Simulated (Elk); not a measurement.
## A series in volume per atom on MgS

Results calculated with Elk 11.2.3 patched, not measured. All-electron APW+lo DFT of a crystal at fixed atoms; Kohn-Sham levels at symmetry points; band -1 is the highest filled and +1 the lowest empty one at that point, spin up along a +z start moment, with the sphere and l that carry most of the state.

Cell of the first row (space group Fm-3m, No. 225):
```
CELL_PARAMETERS angstrom
0.00000 2.54850 2.54850
2.54850 0.00000 2.54850
2.54850 2.54850 0.00000
ATOMIC_POSITIONS crystal
Mg 0.00000 0.00000 0.00000
S 0.50000 0.50000 0.50000
```

Settings of every row: method all-electron APW+lo; functional PBE; relativity scalar; k mesh 8x8x8; filling fermi-dirac; smearing width 0.0272 eV; radius times cutoff 8; density cutoff 16 1/bohr; wave l max 10; potential l max 7; inner l max 3; radial mesh scale 2; empty states per atom 8; radial step 4; loop limit 120; point nuclei yes; added local orbitals Mg d, S d.

Atom:
```
element  start moment (sign of the seed field)  sphere radius (Å)
     Mg                                      0             1.1642
      S                                      0             1.1642
```

Limits: semilocal functionals tend to give too small a gap.

```
row  volume per atom (Å³)  band gap (eV)  smallest direct gap on path (eV)
  1                16.553          2.918                              4.23
  2                16.905          2.875                             4.053
  3                17.257          2.831                             3.884
  4                17.433           2.81                             3.803
  5                17.609          2.789                             3.723
  6                17.786          2.767                             3.645
  7                17.962          2.746                             3.569
  8                18.314          2.703                             3.421
  9                18.666              ?                                 ?
```

Question: what band gap and smallest direct gap on path should row 9 give?

Worked fit of band gap. Take t = volume per atom − 17, in Å³. The shown rows have t = -0.447, -0.095, 0.257, 0.433, 0.609, 0.786, 0.962, 1.314. Their means are 0.47737 and 2.8049 eV; the sums about the means are S_tt = 2.28 and S_ty = -0.2782, whose ratio is the slope. Least squares give band gap = 2.8631 − 0.12203 × t eV. The rows lie off it by 0.000, 0.000, -0.001, 0.000, 0.000, 0.000, 0.000, 0.000. The withheld row has t = 1.666, so the fit gives 2.8631 − 0.12203 × (1.666) = 2.660 eV.

The calculation gave 2.661 eV. The fit lies 0.001 eV (0.39 % of the column's range) below it, one unit of the last digit. This row lies beyond the range of the fit.

Worked fit of smallest direct gap on path. Take t = volume per atom − 17, in Å³. The shown rows have t = -0.447, -0.095, 0.257, 0.433, 0.609, 0.786, 0.962, 1.314. Least squares give smallest direct gap on path = 4.0071 − 0.48449 × t + 0.02953 × t² eV; a straight line predicts inner rows, each left out in turn, worse (root mean square 0.0069 against 0.00056 eV). The rows lie off it by 0.000, 0.000, -0.001, 0.000, 0.000, 0.000, 0.001, 0.000. The withheld row has t = 1.666, so the fit gives 4.0071 − 0.48449 × (1.666) + 0.02953 × (1.666)² = 3.282 eV.

The calculation gave 3.28 eV. The fit lies 0.002 eV (0.21 % of the column's range) above it; its largest miss of a shown row is 0.001 eV. This row lies beyond the range of the fit.

Run times: 9 timed runs behind this (inputs of 2 atoms) needed 22 to 45 s of wall time each (median 23 s), on one thread of Arm Neoverse N1. Launch command: `OMP_NUM_THREADS=1 elk`. The hosts were shared with other jobs.
